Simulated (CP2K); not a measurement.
Crystal: CoO.

```xyz
2
Lattice="3.0144 0.0000 0.0000 1.5072 2.6105 0.0000 1.5072 0.8702 2.4612" Properties=species:S:1:pos:R:3 pbc="T T T"
Co    0.0000    0.0000    0.0000
O     3.0144    1.7404    1.2306
```

Base run:

```yaml
Program: CP2K 2026.2
Functional: PBE
Potentials_or_basis: POTENTIAL_UZH Co GTH-PBE-q17, O GTH-PBE-q6; TZVP-MOLOPT-PBE-GTH basis
Density_cutoff: 11565 eV
k_mesh: 11 × 11 × 11
Occupations: fermi-dirac, width 0.05 eV
Spin: collinear spin, ferromagnetic start
Starting_moments: "[2.0, 0.0] μB"
```

Its results: pressure -0.3 GPa; site moments Co +2.74; O +0.26 μB.

Q: The run is repeated on the same cell with these changes: dispersion from none to D3(BJ)+ATM. What comes out?

A: Pressure -4.0 GPa; site moments Co +2.74; O +0.26 μB.

Dispersion adds attraction, which lowers the pressure at fixed volume and, as a term added to the energy, leaves the levels alone.

Caveats: the basis of atomic orbitals isn't converged, which shifts pressures, moduli and gaps; a cell with one magnetic atom can't hold antiferromagnetic order, which such compounds often take.

Run times: of two timed runs behind this (inputs of 2 atoms), the shorter needed 3.7 min of wall time and the longer 4.5 min, on one thread of Arm Neoverse V2. Among them: PBE single point, 3.7 min. Launch command: `OMP_NUM_THREADS=1 cp2k.psmp -i coo_scf.inp -o coo_scf.out`. The hosts were shared with other jobs.
